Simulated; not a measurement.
# NaMgAs: a short molecular-dynamics run

Aim: set NaMgAs (a database structure, 6 atoms, not relaxed) in motion for 40 steps of 3 fs under a Langevin thermostat at 2000 K, and see how temperature, energy and positions respond.

Program: an electronic-structure code. Level of theory: DFT PBE, plane waves, PAW, scalar-relativistic, no spin polarisation. These are calculated values, not measurements.

### 1 Starting point

The cell holds 6 atoms (As2Mg2Na2): a = 4.489 Å, b = 4.489 Å, c = 7.246 Å, α = 90.00°, β = 90.00°, γ = 90.00°.

Structure file:

```
Mg Na As
1.0
     4.48896    0.00000    0.00000
     0.00000    4.48896    0.00000
     0.00000    0.00000    7.24608
Mg Na As
2 2 2
Direct
  0.00000 0.00000 0.00000
  0.50000 0.50000 0.00000
  0.50000 0.00000 0.65390
  0.00000 0.50000 0.34610
  0.50000 0.00000 0.22340
  0.00000 0.50000 0.77660
```

### 2 Dynamics

Input file input.yaml:

```yaml
crystal:
  lattice:
    - [4.488959, 0.0, 0.0]
    - [0.0, 4.488959, 0.0]
    - [0.0, 0.0, 7.246085]
  atoms:
    - { symbol: Mg, position: [0.0, 0.0, 0.0] }
    - { symbol: Mg, position: [0.5, 0.5, 0.0] }
    - { symbol: Na, position: [0.5, 0.0, 0.6539] }
    - { symbol: Na, position: [0.0, 0.5, 0.3461] }
    - { symbol: As, position: [0.5, 0.0, 0.2234] }
    - { symbol: As, position: [0.0, 0.5, 0.7766] }
kpoints:
  mp_grid: { grid: [3, 3, 2] }
magnetization:
  spin_polarized: false
scf:
  occupations: { method: cold, width: 0.15 }
hamiltonian:
  pseudopotentials: { kind: paw }
  xc: pbe
basis:
  ecutwfc: 420
md:
  timestep: 3.0
  n_steps: 40
  ensemble: nvt_langevin
  temperature: 2000.0
  initial_velocities: maxwell_boltzmann
  seed: 909615
```

Started as:

```
$ dft run input.yaml --threads 2 --pin off --max-ram 2560MiB --backend cpu --events-out ev --progress --plain --runs-dir out
```

The log of the run (excerpt; [...] marks lines left out):

```text
Warning: md: disabling space-group detection — thermal motion breaks the input geometry's symmetry, so no spatial operation reduces the k-mesh or symmetrises the density; time reversal is kept, so that k and −k are solved as one point where they differ and the mesh holds both, and exact [...]
Warning: RAYON_NUM_THREADS=2 ignored (pool sized by the plan → 2); use --threads N
[...]
Pseudopotentials: kind: paw
Pseudopotential: Mg, paw, valence charge 10, recommended cutoff 420 eV (normal), Mg.paw
Pseudopotential: Na, paw, valence charge 9, recommended cutoff 420 eV (normal), Na.paw
Pseudopotential: As, paw, valence charge 15, recommended cutoff 420 eV (normal), As.paw
Functional definition: PBE
[...]
Crystal: 6 atoms, lattice volume = 146.014 Å³
Basis set: ecut = 420 eV, 2889 PW (Γ), exchange–correlation on 64×64×100 points (8 copies of the dense FFT grid, shifted against one another)
Bands: 41, of which v1, the nominal top of the filled ones, is band 34 counted from 1 (33 counted from 0)
Symmetry: 1 space group operations
k-points: 10 of 18 (time reversal used)
[...]
SCF iter   1: F=—  HF=-16536.247436 eV  |F-HF|=—  |Δ(HF+E_count)|=         —  Δρ=5.13e-4  dr2=2.93e-4  ethr=1.77e-3  ⟨swp⟩=6.3  Hψ=1640  notcnv=0
[...]
md step     0: t =     0.00 fs  T =  1666.7 K  F+E_penalty+E_count = -16536.24603922 eV  E_kin = 1.292600 eV  (10 SCF iters)
[...]
md step     1: t =     3.00 fs  T =  1593.7 K  F+E_penalty+E_count = -16536.23620056 eV  E_kin = 1.236041 eV  (10 SCF iters)
[...]
SCF iter   1: F=—  HF=-16536.202554 eV  |F-HF|=—  |Δ(HF+E_count)|=         —  Δρ=3.00e-3  dr2=9.88e-3  ethr=1.43e-5  ⟨swp⟩=2.0  Hψ=2401  notcnv=0
[...]
```

### 3 More of the same log

Output, continued (excerpt; [...] marks lines left out):

```text
SCF iter   2: F=—  HF=-16536.199777 eV  |F-HF|=—  |Δ(HF+E_count)|=   2.77e-3  S|Δr|=   1.45e-5  Δρ=1.64e-3  dr2=3.02e-3  ethr=1.43e-5  ⟨swp⟩=1.4  Hψ=414  notcnv=0
[...]
md step     2: t =     6.00 fs  T =  1735.2 K  F+E_penalty+E_count = -16536.19969318 eV  E_kin = 1.345721 eV  (10 SCF iters)
[...]
md step    11: t =    33.00 fs  T =  1067.6 K  F+E_penalty+E_count = -16535.65324947 eV  E_kin = 0.827997 eV  (11 SCF iters)
[...]
md step    20: t =    60.00 fs  T =  1484.7 K  F+E_penalty+E_count = -16535.66647186 eV  E_kin = 1.151441 eV  (12 SCF iters)
[...]
md step    29: t =    87.00 fs  T =  1237.8 K  F+E_penalty+E_count = -16535.74493106 eV  E_kin = 0.960016 eV  (11 SCF iters)
[...]
md step    38: t =   114.00 fs  T =  1787.8 K  F+E_penalty+E_count = -16536.00535213 eV  E_kin = 1.386556 eV  (9 SCF iters)
[...]
E sigma→0 (E₀):  -16535.980774 eV
Fermi energy:    5.480571 eV
Smearing:        width narrowed from 0.1500 eV (input) to 0.0948 eV after iteration 8, whose occupations did not sum to the number of electrons (Fermi level in a gap)
Step filling:    the computed levels leave a gap of 0.7108 eV = 7.5 smearing widths at the electron count; against every level under it full and every level over it empty, smearing changes F+E_penalty+E_count by +2.15e-8 meV and its σ→0 estimate by -1.57e-6 meV
[...]
--- Forces (eV/Å), atoms counted from 1 ---
  atom   1  Mg     0.15455590     0.79654554     1.07929646
  atom   2  Mg     0.19652211    -0.11009740    -0.12834547
  atom   3  Na    -0.24965128     0.12797323    -0.23836036
  atom   4  Na     0.25407554    -0.19719299    -0.03573779
  atom   5  As     0.09826818     0.42498964     0.15017179
  atom   6  As    -0.45377261    -1.04222087    -0.82702261
[...]
--- MD trajectory: 40 steps, t = 0.0 → 120.0 fs ---
  final state: T = 2225.2 K   F+E_penalty+E_count = -16535.98077445 eV   E_kin = 1.725765 eV
```

Wall time 2 min (2 threads of Arm Neoverse V2, shared host); peak memory 0.39 GiB.

### 4 What the atoms did

One step in 2; energies are changes from step 0; msd is the mean square displacement from the start, the centre of mass held:

| time (fs) | T (K) | potential energy change (meV/atom) | msd Na (Å²) | msd Mg (Å²) | msd As (Å²) |
| --- | --- | --- | --- | --- | --- |
| 0.0 | 1667 | 0.0 | 0.000 | 0.000 | 0.000 |
| 6.0 | 1735 | 7.7 | 0.006 | 0.010 | 0.001 |
| 12.0 | 1327 | 29.8 | 0.020 | 0.036 | 0.004 |
| 18.0 | 934 | 52.6 | 0.040 | 0.066 | 0.007 |
| 24.0 | 1130 | 74.2 | 0.065 | 0.096 | 0.010 |
| 30.0 | 1043 | 92.1 | 0.092 | 0.121 | 0.014 |
| 36.0 | 1159 | 104.7 | 0.129 | 0.131 | 0.018 |
| 42.0 | 750 | 113.7 | 0.184 | 0.131 | 0.022 |
| 48.0 | 870 | 115.5 | 0.232 | 0.117 | 0.025 |
| 54.0 | 1378 | 107.7 | 0.278 | 0.089 | 0.025 |
| 60.0 | 1485 | 96.6 | 0.311 | 0.065 | 0.024 |
| 66.0 | 1570 | 90.4 | 0.323 | 0.051 | 0.025 |
| 72.0 | 1210 | 86.1 | 0.320 | 0.045 | 0.025 |
| 78.0 | 1292 | 86.1 | 0.309 | 0.047 | 0.028 |
| 84.0 | 1346 | 84.9 | 0.268 | 0.060 | 0.031 |
| 90.0 | 878 | 82.1 | 0.214 | 0.075 | 0.034 |
| 96.0 | 858 | 72.7 | 0.171 | 0.077 | 0.038 |
| 102.0 | 709 | 59.4 | 0.135 | 0.070 | 0.038 |
| 108.0 | 1058 | 47.6 | 0.117 | 0.060 | 0.036 |
| 114.0 | 1788 | 40.1 | 0.112 | 0.044 | 0.038 |
| 120.0 | 2225 | 44.2 | 0.123 | 0.031 | 0.042 |

time (fs), T (K) and a bar:
```
      0.0       1667 ###################
      6.0       1735 ####################
      9.0       1583 #################
     15.0       1154 ########
     21.0       1128 ########
     27.0       1002 #####
     30.0       1043 ######
     36.0       1159 ########
     42.0        750 
     48.0        870 ##
     51.0       1141 ########
     57.0       1547 ################
     63.0       1510 ###############
     69.0       1258 ##########
     72.0       1210 #########
     78.0       1292 ###########
     84.0       1346 ############
     90.0        878 ###
     93.0        994 #####
     99.0        829 ##
    105.0        977 #####
    111.0       1735 ####################
    114.0       1788 #####################
    120.0       2225 ##############################
```

### 5 Snapshots as a file

Positions (Å) and forces (eV/Å):

```xyz
6
Lattice="4.489 0.000 0.000 0.000 4.489 0.000 0.000 0.000 7.246" Properties=species:S:1:pos:R:3:forces:R:3 pbc="T T T" time_fs=15.0 T=1154 dE=0.2494
Mg   -0.244   -0.132   -0.086    1.092    0.691    0.494
Mg    2.235    2.183   -0.059   -0.151    0.061    0.442
Na    2.426    0.086    4.680   -0.190   -0.088   -0.351
Na    0.006    2.096    2.558    0.042    0.082    0.068
As    2.278   -0.016    1.610   -0.397   -0.124   -0.539
As    0.079    2.316    5.653   -0.396   -0.623   -0.114
6
Lattice="4.489 0.000 0.000 0.000 4.489 0.000 0.000 0.000 7.246" Properties=species:S:1:pos:R:3:forces:R:3 pbc="T T T" time_fs=30.0 T=1043 dE=0.5526
Mg   -0.363   -0.149   -0.091    1.773    0.640    0.120
Mg    2.222    2.114   -0.042   -0.022    0.263    0.471
Na    2.533    0.104    4.537   -0.207   -0.131   -0.099
Na    0.081    2.018    2.710    0.046    0.124   -0.225
As    2.336   -0.041    1.595   -0.832   -0.133   -0.036
As    0.172    2.357    5.664   -0.759   -0.763   -0.231
6
Lattice="4.489 0.000 0.000 0.000 4.489 0.000 0.000 0.000 7.246" Properties=species:S:1:pos:R:3:forces:R:3 pbc="T T T" time_fs=45.0 T=729 dE=0.6940
Mg   -0.311   -0.139   -0.047    1.628    0.547   -0.127
Mg    2.208    2.103    0.010    0.243    0.249    0.398
Na    2.544    0.156    4.337   -0.098   -0.156    0.626
Na    0.173    2.049    2.909    0.023    0.132   -0.673
As    2.365   -0.080    1.617   -0.876   -0.063   -0.269
As    0.252    2.389    5.666   -0.920   -0.709    0.046
6
Lattice="4.489 0.000 0.000 0.000 4.489 0.000 0.000 0.000 7.246" Properties=species:S:1:pos:R:3:forces:R:3 pbc="T T T" time_fs=60.0 T=1485 dE=0.5796
Mg   -0.064   -0.101    0.016    0.807    0.244   -0.077
Mg    2.262    2.030    0.121    0.359    0.656   -0.182
Na    2.577    0.140    4.255   -0.062   -0.142    0.997
Na    0.221    2.089    3.075    0.041    0.115   -1.042
As    2.386   -0.118    1.587   -0.505   -0.223   -0.266
As    0.291    2.352    5.714   -0.640   -0.650    0.570
6
Lattice="4.489 0.000 0.000 0.000 4.489 0.000 0.000 0.000 7.246" Properties=species:S:1:pos:R:3:forces:R:3 pbc="T T T" time_fs=75.0 T=1269 dE=0.5126
Mg    0.218   -0.035   -0.013   -0.151   -0.326   -0.082
Mg    2.358    1.985    0.220    0.494    0.832   -0.630
Na    2.568    0.111    4.261   -0.076   -0.110    0.931
Na    0.216    2.099    3.111    0.028    0.125   -1.098
As    2.444   -0.193    1.549    0.055   -0.150    0.042
As    0.358    2.260    5.732   -0.350   -0.371    0.837
6
Lattice="4.489 0.000 0.000 0.000 4.489 0.000 0.000 0.000 7.246" Properties=species:S:1:pos:R:3:forces:R:3 pbc="T T T" time_fs=90.0 T=878 dE=0.4928
Mg    0.420   -0.023   -0.119   -0.817   -0.651    0.030
Mg    2.408    1.999    0.289    0.611    0.303   -0.932
Na    2.598   -0.027    4.375   -0.097   -0.023    0.511
Na    0.172    2.151    3.026    0.062    0.052   -0.795
As    2.462   -0.277    1.497    0.418    0.445    0.626
As    0.403    2.189    5.713   -0.177   -0.125    0.560
6
Lattice="4.489 0.000 0.000 0.000 4.489 0.000 0.000 0.000 7.246" Properties=species:S:1:pos:R:3:forces:R:3 pbc="T T T" time_fs=105.0 T=977 dE=0.3188
Mg    0.405   -0.110   -0.201   -0.531   -0.200    0.514
Mg    2.462    2.012    0.256    0.407   -0.261   -0.924
Na    2.663   -0.137    4.546   -0.129    0.053    0.097
Na    0.133    2.251    2.879    0.131   -0.037   -0.381
As    2.474   -0.320    1.471    0.312    0.812    0.658
As    0.399    2.160    5.711   -0.190   -0.367    0.036
6
Lattice="4.489 0.000 0.000 0.000 4.489 0.000 0.000 0.000 7.246" Properties=species:S:1:pos:R:3:forces:R:3 pbc="T T T" time_fs=120.0 T=2225 dE=0.2653
Mg    0.282   -0.291   -0.192    0.155    0.797    1.079
Mg    2.550    1.950    0.103    0.197   -0.110   -0.128
Na    2.751   -0.294    4.706   -0.250    0.128   -0.238
Na    0.075    2.342    2.712    0.254   -0.197   -0.036
As    2.505   -0.343    1.471    0.098    0.425    0.150
As    0.461    2.112    5.765   -0.454   -1.042   -0.827
```

### 6 Outcome

| quantity | value |
| --- | --- |
| length | 40 steps of 3 fs |
| temperature, first and last step | 1667 and 2225 K |
| temperature, second half | mean 1307 K, from 709 to 2225 K |
| potential energy, second half | +72 meV/atom from the start |
| mean square displacement, second half | Na 0.219, Mg 0.057, As 0.033 Å² |

In words: Against a set 2000 K the second half averages 1307 K with a spread of 377 K (in equilibrium 6 atoms would scatter by about 667 K, over a far longer run). No atom gets farther than 0.58 Å from its start, with the drift of the whole removed, against a typical distance of 2.8 Å between sites at the start. A run of 120 fs with 6 atoms shows the motion but fixes no equilibrium value. The k-mesh is coarse for this cell.
